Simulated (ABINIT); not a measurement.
# NiO2 (P-3m1) in ABINIT: band structure with PBEsol

Aim: the band structure of NiO2 with PBEsol.

Everything below comes from runs of ABINIT 10.8.3 (patched build). Logs are shortened: lines on timing, memory, paths and dates and some standing lists are left out, and cuts for length are marked. The log counts tension as positive stress, the text compression.

## 1. The crystal as given

Symmetry: P-3m1, No. 164, trigonal system. Conventional cell: a = 2.799 Å, b = 2.799 Å, c = 4.618 Å, α = 90.00°, β = 90.00°, γ = 120.00°. Around Ni (site symmetry -3m) lie 6 O at 1.88 Å. Around O (site symmetry 3m) lie 3 Ni at 1.88 Å.

The cell comes from a database or a generator and needn't be the stable form of this composition.

## 2. Band structure, PBEsol, collinear spin, ferromagnetic start

Input file run.abi:

```
# Datasets: ground state, then fixed potential
ndtset 2

# Pseudopotentials
pp_dirpath "./"
pseudos "Ni.GGA_PBE-JTH.xml, O.GGA_PBE-JTH.xml"

# Structure
acell 5.2889312074 5.2889312075 8.7272711388
rprim
     1.0000000000     0.0000000000     0.0000000000
    -0.5000000000     0.8660254038     0.0000000000
     0.0000000000     0.0000000000     1.0000000000
ntypat 2
znucl 28 8
natom 3
typat 1 2 2
xred
     0.0000000000     0.0000000000     0.5000000000
     0.3333333333     0.6666666667     0.2939610000
     0.6666666667     0.3333333333     0.7060390000

# Plane-wave basis
ecut 41.0
pawecutdg 63.0
pawxcdev 0

# Exchange and correlation
ixc -116133

# Bands and occupations
occopt 3
tsmear 0.05 eV

# Spin
nsppol 2
spinat
     0.0000000000     0.0000000000     1.0000000000
     0.0000000000     0.0000000000     0.0000000000
     0.0000000000     0.0000000000     0.0000000000

# SCF cycle
nstep 100

# Output
iomode 3
prtwf 0
prteig 0
prtebands 0
enunit 1
prtden1 1

# Dataset 1
kptopt1 1
ngkpt1 7 7 4
nshiftk1 1
shiftk1 0.0 0.0 0.0
nband1 20
tolvrs1 1.0e-9

# Dataset 2: bands along G-M-K-G-A-L-H-A
iscf2 -2
getden2 1
nband2 26
nbdbuf2 4
tolwfr2 1.0e-11
kptopt2 -7
ndivsm2 5
prteig2 1
kptbounds2
     0.0000000000     0.0000000000     0.0000000000
     0.5000000000     0.0000000000     0.0000000000
     0.3333333333     0.3333333333     0.0000000000
     0.0000000000     0.0000000000     0.0000000000
     0.0000000000     0.0000000000     0.5000000000
     0.5000000000     0.0000000000     0.5000000000
     0.3333333333     0.3333333333     0.5000000000
     0.0000000000     0.0000000000     0.5000000000
```

Potentials or basis: JTH PAW PBE v2.0.

Command:

```
> abinit run.abi > log 2>&1
```

run.abo:

```text
.Version 10.8.3 of ABINIT
 DATASET    1 : space group P-3 m 1 (#164); Bravais hP (primitive hexag.)
================================================================================
 Values of the parameters that define the memory need for DATASET  1.
     intxc =       0    ionmov =       0      iscf =      17    lmnmax =      18
     lnmax =       6     mgfft =      54  mpssoang =       3    mqgrid =    3119
     natom =       3  nloc_mem =       2    nspden =       2   nspinor =       1
    nsppol =       2      nsym =      12    n1xccc =       1    ntypat =       2
    occopt =       3   xclevel =       2
       mpw =        2665          nfft =       55296          nkpt =          28
 PAW method is used; the additional fine FFT grid is defined by:
   mgfftf=        64    nfftf =    102400
================================================================================
================================================================================

 DATASET    2 : space group P-3 m 1 (#164); Bravais hP (primitive hexag.)
================================================================================
 Values of the parameters that define the memory need for DATASET  2.
     intxc =       0    ionmov =       0      iscf =      -2    lmnmax =      18
     lnmax =       6     mgfft =      54  mpssoang =       3    mqgrid =    3119
     natom =       3  nloc_mem =       2    nspden =       2   nspinor =       1
    nsppol =       2      nsym =      12    n1xccc =       1    ntypat =       2
    occopt =       3   xclevel =       2
       mpw =        2673          nfft =       55296          nkpt =          60
 PAW method is used; the additional fine FFT grid is defined by:
   mgfftf=        64    nfftf =    102400
================================================================================
================================================================================

--------------------------------------------------------------------------------
------------- Echo of variables that govern the present computation ------------
--------------------------------------------------------------------------------
 -outvars: echo values of preprocessed input variables --------
            acell      5.2889312074E+00  5.2889312075E+00  8.7272711388E+00 Bohr
              amu      5.86900000E+01  1.59994000E+01
             ecut      4.10000000E+01 Hartree
           enunit           1
           getden1          0
           getden2          1
             iscf1         17
             iscf2         -2
                       outvar_i_n : Printing only first  50 k-points.
              ixc     -116133
           jdtset        1    2
                       outvar_i_n : Printing only first  50 k-points.
           kptopt1          1
           kptopt2         -7
         kptrlatt        7    0    0      0    7    0      0    0    4
          kptrlen1     3.49090846E+01
          kptrlen2     3.00000000E+01
            natom           3
            nband1         20
            nband2         26
           nbdbuf1          0
           nbdbuf2          4
           ndtset           2
           ndivsm1          0
           ndivsm2          5
            ngfft          32      32      54
          ngfftdg          40      40      64
             nkpt1         28
             nkpt2         60
           nspden           2
           nsppol           2
            nstep         100
             nsym          12
           ntypat           2
           occopt           3
        pawecutdg      6.30000000E+01 Hartree
         pawxcdev           0
        prtebands           0
           prteig1          0
           prteig2          1
            prtwf           0
            rprim      1.0000000000E+00  0.0000000000E+00  0.0000000000E+00
                      -5.0000000000E-01  8.6602540380E-01  0.0000000000E+00
                       0.0000000000E+00  0.0000000000E+00  1.0000000000E+00
           shiftk1     0.00000000E+00  0.00000000E+00  0.00000000E+00
           shiftk2     5.00000000E-01  5.00000000E-01  5.00000000E-01
          spgroup         164
           spinat      0.0000000000E+00  0.0000000000E+00  1.0000000000E+00
                       0.0000000000E+00  0.0000000000E+00  0.0000000000E+00
                       0.0000000000E+00  0.0000000000E+00  0.0000000000E+00
           tolvrs1     1.00000000E-09
           tolvrs2     0.00000000E+00
           tolwfr1     0.00000000E+00
           tolwfr2     1.00000000E-11
           tsmear      1.83746611E-03 Hartree
            typat      1  2  2
           useylm           1
                       outvars : Printing only first  50 k-points.
           xangst      0.0000000000E+00  0.0000000000E+00  2.3091364984E+00
[... 1485 lines left out ...]
lattice_angles: [ 90.000,  90.000, 120.000, ] # degrees, (23, 13, 12)
lattice_volume:   2.1141945E+02
convergence: {deltae:  0.000E+00, res2:  0.000E+00, residm:  9.965E-12, diffor:  0.000E+00, }
etotal    :  -2.02887857E+02
entropy   :   0.00000000E+00
fermie    :   1.53044182E-01
cartesian_stress_tensor: null
pressure_GPa: null
xred      :
- [  0.0000E+00,   0.0000E+00,   5.0000E-01, Ni]
- [  3.3333E-01,   6.6667E-01,   2.9396E-01,  O]
- [  6.6667E-01,   3.3333E-01,   7.0604E-01,  O]
cartesian_forces: null
force_length_stats: {min: null, max: null, mean: null, }
...

 Integrated electronic and magnetization densities in atomic spheres:
 ------------------------------------------------------------------------------------------------------------
 Radius=ratsph(iatom), smearing ratsm=  0.0000. Diff(up-dn)=approximate z local magnetic moment.
    Atom    Radius    up_density   dn_density  Total(up+dn)  Diff(up-dn)
    1 Ni   1.81432     7.881878     7.881879     15.763756    -0.000001
    2  O   1.41465     2.229919     2.229918      4.459837     0.000000
    3  O   1.41465     2.229919     2.229918      4.459837     0.000000
 ------------------------------------------------------------------------------------------------------------
  Sum:                12.341715    12.341715     24.683431    -0.000000
 Total magnetization (from the atomic spheres):               -0.000000
 Total magnetization (exact up - dn):                          0.000000

================================================================================

 ----iterations are completed or convergence reached----

 Mean square residual over all n,k,spin=   42.129E-13; max=  99.651E-13
 reduced coordinates (array xred) for    3 atoms
       0.000000000000      0.000000000000      0.500000000000
       0.333333333333      0.666666666667      0.293961000000
       0.666666666667      0.333333333333      0.706039000000

 cartesian coordinates (angstrom) at end:
    1      0.00000000000000     0.00000000000000     2.30913649844567
    2     -0.00000000001764     1.61587746211824     1.35759214843918
    3      1.39939093153670     0.80793873105912     3.26068084845217
 length scales=  5.288931207400  5.288931207500  8.727271138800 bohr
              =  2.798781863091  2.798781863144  4.618272996891 angstroms
 Eigenvalues (   eV  ) for nkpt=  60  k points, SPIN UP:
 kpt#   1, nband= 26, wtk=  1.00000, kpt=  0.0000  0.0000  0.0000 (reduced coord)
-100.21270  -60.78214  -60.78214  -60.52863  -15.89687  -13.42211   -2.14342   -1.81503
  -1.81503    1.58840    1.58840    2.60947    2.60947    2.93061    3.29006    5.88222
   5.88222   11.25126   14.60306   18.48565   23.29399   23.29399   27.38315   27.59773
  27.91593   27.91593
 kpt#   2, nband= 26, wtk=  1.00000, kpt=  0.0500  0.0000  0.0000 (reduced coord)
-100.21258  -60.78340  -60.78244  -60.52845  -15.86313  -13.42426   -2.10504   -1.82833
  -1.79438    1.48091    1.50833    2.54205    2.66909    2.97176    3.31783    5.80091
   5.86309   11.37396   14.73562   18.48781   22.95353   23.37010   26.42733   27.79089
  27.96244   28.78003
 kpt#   3, nband= 26, wtk=  1.00000, kpt=  0.1000  0.0000  0.0000 (reduced coord)
-100.21225  -60.78705  -60.78333  -60.52793  -15.76365  -13.43101   -1.99342   -1.86068
  -1.73428    1.15816    1.32138    2.41782    2.79204    3.07328    3.35633    5.57988
   5.81298   11.72090   15.10811   18.49225   22.16420   23.58448   25.28152   28.04153
  28.08427   28.86731
 kpt#   4, nband= 26, wtk=  1.00000, kpt=  0.1500  0.0000  0.0000 (reduced coord)
-100.21174  -60.79274  -60.78471  -60.52711  -15.60369  -13.44321   -1.91524   -1.79728
[... 268 lines left out ...]
 kpt#  58, nband= 26, wtk=  1.00000, kpt=  0.0606  0.0606  0.5000 (reduced coord)
-100.21221  -60.78748  -60.78350  -60.52786  -15.64118  -13.61492   -1.94314   -1.71979
  -1.30259    1.17752    1.19473    1.96707    2.39635    2.79229    3.70681    5.55440
   5.82479   13.79008   13.83816   18.02075   22.23260   23.56845   24.64298   24.82938
  27.00539   30.94073
 kpt#  59, nband= 26, wtk=  1.00000, kpt=  0.0303  0.0303  0.5000 (reduced coord)
-100.21257  -60.78352  -60.78248  -60.52843  -15.74859  -13.61755   -1.84541   -1.78353
  -1.39732    1.45202    1.48356    1.73624    2.50534    2.64353    3.64246    5.82216
   5.89831   13.45311   13.59415   17.78059   22.98900   23.38304   24.84770   26.07816
  26.95870   29.63270
 kpt#  60, nband= 26, wtk=  1.00000, kpt=  0.0000  0.0000  0.5000 (reduced coord)
-100.21270  -60.78214  -60.78214  -60.52864  -15.78513  -13.61865   -1.80596   -1.80596
  -1.43032    1.58560    1.58560    1.62384    2.57172    2.57172    3.59786    5.92353
   5.92353   13.33413   13.50228   17.70053   23.30753   23.30753   24.91379   26.93268
  26.93268   28.72447
 Eigenvalues (   eV  ) for nkpt=  60  k points, SPIN DOWN:
 kpt#   1, nband= 26, wtk=  1.00000, kpt=  0.0000  0.0000  0.0000 (reduced coord)
-100.21270  -60.78214  -60.78214  -60.52864  -15.89687  -13.42211   -2.14342   -1.81503
  -1.81503    1.58840    1.58840    2.60947    2.60947    2.93062    3.29006    5.88222
   5.88222   11.25126   14.60306   18.48565   23.29399   23.29399   27.38315   27.59773
  27.91593   27.91593
 kpt#   2, nband= 26, wtk=  1.00000, kpt=  0.0500  0.0000  0.0000 (reduced coord)
-100.21258  -60.78340  -60.78245  -60.52846  -15.86313  -13.42426   -2.10504   -1.82833
  -1.79438    1.48091    1.50833    2.54205    2.66909    2.97176    3.31783    5.80091
   5.86309   11.37397   14.73562   18.48781   22.95353   23.37010   26.42732   27.79089
  27.96244   28.78003
 kpt#   3, nband= 26, wtk=  1.00000, kpt=  0.1000  0.0000  0.0000 (reduced coord)
-100.21225  -60.78705  -60.78333  -60.52793  -15.76364  -13.43101   -1.99342   -1.86068
  -1.73428    1.15816    1.32138    2.41782    2.79204    3.07328    3.35633    5.57987
   5.81298   11.72090   15.10811   18.49225   22.16420   23.58448   25.28152   28.04153
  28.08427   28.86731
 kpt#   4, nband= 26, wtk=  1.00000, kpt=  0.1500  0.0000  0.0000 (reduced coord)
-100.21174  -60.79274  -60.78471  -60.52712  -15.60369  -13.44321   -1.91524   -1.79728
[... 269 lines left out ...]
-100.21221  -60.78748  -60.78350  -60.52786  -15.64118  -13.61492   -1.94314   -1.71979
  -1.30259    1.17752    1.19473    1.96707    2.39635    2.79229    3.70681    5.55440
   5.82479   13.79008   13.83816   18.02075   22.23260   23.56845   24.64298   24.82938
  27.00539   30.94073
 kpt#  59, nband= 26, wtk=  1.00000, kpt=  0.0303  0.0303  0.5000 (reduced coord)
-100.21257  -60.78352  -60.78248  -60.52843  -15.74859  -13.61755   -1.84541   -1.78353
  -1.39732    1.45202    1.48356    1.73624    2.50534    2.64353    3.64246    5.82216
   5.89831   13.45311   13.59415   17.78059   22.98899   23.38304   24.84770   26.07816
  26.95870   29.63270
 kpt#  60, nband= 26, wtk=  1.00000, kpt=  0.0000  0.0000  0.5000 (reduced coord)
-100.21270  -60.78214  -60.78214  -60.52864  -15.78512  -13.61865   -1.80596   -1.80596
  -1.43032    1.58560    1.58560    1.62385    2.57172    2.57172    3.59786    5.92353
   5.92353   13.33413   13.50228   17.70053   23.30753   23.30753   24.91379   26.93268
  26.93268   28.72447

== END DATASET(S) ==============================================================
================================================================================

 -outvars: echo values of variables after computation  --------
            acell      5.2889312074E+00  5.2889312075E+00  8.7272711388E+00 Bohr
           etotal1    -2.0288785719E+02
            fcart1    -2.7152507681E-28 -2.6650062951E-27 -0.0000000000E+00
                       5.4305015363E-28  1.5676507618E-27  8.3040160615E-03
                      -2.7152507681E-28  1.0973555333E-27 -8.3040160615E-03
            rprim      1.0000000000E+00  0.0000000000E+00  0.0000000000E+00
                      -5.0000000000E-01  8.6602540380E-01  0.0000000000E+00
                       0.0000000000E+00  0.0000000000E+00  1.0000000000E+00
           strten1     1.3131574988E-04  1.3131574833E-04  1.3040652535E-04
                       0.0000000000E+00  0.0000000000E+00  2.2984873662E-13
           xangst      0.0000000000E+00  0.0000000000E+00  2.3091364984E+00
                      -1.7639606935E-11  1.6158774621E+00  1.3575921484E+00
                       1.3993909315E+00  8.0793873106E-01  3.2606808485E+00
             xred      0.0000000000E+00  0.0000000000E+00  5.0000000000E-01
                       3.3333333333E-01  6.6666666667E-01  2.9396100000E-01
                       6.6666666667E-01  3.3333333333E-01  7.0603900000E-01
 Calculation completed.
```

Wall time 5 min (1 thread of Arm Neoverse V1, shared host); peak memory 0.24 GiB.

What came out:

| Item | Value |
| --- | --- |
| Free energy | -5520.8598 eV |
| Pressure | -3.9 GPa |
| Largest force | 0.427 eV/Å |
| Band gap on the k mesh | 0.89 eV, indirect (least direct gap 1.19 eV) |
| Band gap along the path | 1.04 eV, indirect (least direct gap 1.31 eV) |
| Net moment | 0.00 μB per cell |
| Valence electrons inside the program's atomic spheres | Ni 15.76; O 4.46 |

Forces in eV/Å, atoms in the order of the input:
```
Ni   0.000  0.000  0.000
O    0.000  0.000  0.427
O    0.000  0.000 -0.427
```

Levels at the corners of the path, in eV from the valence-band top:
Spin up:
```
point  band 13  band 14  band 15  band 16  band 17  band 18
    Γ    -1.10    -0.78    -0.42     2.17     2.17     7.54
    M    -1.71    -1.65    -1.01     1.55     2.12    12.30
    K    -1.80    -0.72    -0.72     1.29     1.29    13.85
    Γ    -1.10    -0.78    -0.42     2.17     2.17     7.54
    A    -1.14    -1.14    -0.11     2.22     2.22     9.63
    L    -1.68    -1.60    -1.09     1.56     2.04    11.59
    H    -1.78    -0.83    -0.83     1.58     1.58    13.51
    A    -1.14    -1.14    -0.11     2.22     2.22     9.63
```
Spin down:
| point | band 11 | band 12 | band 13 | band 14 | band 15 | band 16 | band 17 | band 18 | band 19 | band 20 |
| --- | --- | --- | --- | --- | --- | --- | --- | --- | --- | --- |
| Γ | -2.12 | -1.10 | -1.10 | -0.78 | -0.42 | 2.17 | 2.17 | 7.54 | 10.90 | 14.78 |
| M | -2.80 | -2.22 | -1.71 | -1.65 | -1.01 | 1.55 | 2.12 | 12.30 | 13.18 | 13.94 |
| K | -3.50 | -2.76 | -1.80 | -0.72 | -0.72 | 1.29 | 1.29 | 13.85 | 14.72 | 14.72 |
| Γ | -2.12 | -1.10 | -1.10 | -0.78 | -0.42 | 2.17 | 2.17 | 7.54 | 10.90 | 14.78 |
| A | -2.12 | -2.08 | -1.14 | -1.14 | -0.11 | 2.22 | 2.22 | 9.63 | 9.79 | 13.99 |
| L | -2.71 | -1.71 | -1.68 | -1.60 | -1.09 | 1.56 | 2.04 | 11.59 | 12.71 | 14.74 |
| H | -3.41 | -3.03 | -1.78 | -0.83 | -0.83 | 1.58 | 1.58 | 13.51 | 14.60 | 15.54 |
| A | -2.12 | -2.08 | -1.14 | -1.14 | -0.11 | 2.22 | 2.22 | 9.63 | 9.79 | 13.99 |

Caveat: small starting moments can end in a higher magnetic state in this program; the PAW data sets were made with another functional, which shifts forces and pressure a little. A hybrid or GW would open this gap; PBEsol tends to underestimate it.
